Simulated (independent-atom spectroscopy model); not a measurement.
Simulated microprobe data: single-scattering Monte Carlo (8000 tracks, Dirac elastic cross sections, Joy-Luo stopping), k-ratios against notional pure-element standards, absorption on the way out, no fluorescence or Coster-Kronig feeding. H to Be give no line.

**Question.** At 10 keV and take-off angle 40° a compound of density 11.629 g/cm³ gives the k-ratios Bi Mα 0.350, Te Lα 0.234, Pt Mα 0.347. It holds only these elements. What is its simplest formula?

**Answer.** The composition follows by iterating the matrix correction: BiTePt, with mass fractions Bi 39.3 %, Te 24.0 %, Pt 36.7 %. The matrix corrections, mass fraction over k-ratio, are Bi 1.12, Te 1.03, Pt 1.06; the escaping fractions of the generated X-rays are Bi 0.82, Te 0.88, Pt 0.83.

Run: 0.26 s of CPU time on 1 thread of Intel(R) Xeon(R) Processor @ 2.60GHz (shared host), peak memory 0.87 GiB. The time includes the standards where they had not yet been cached.
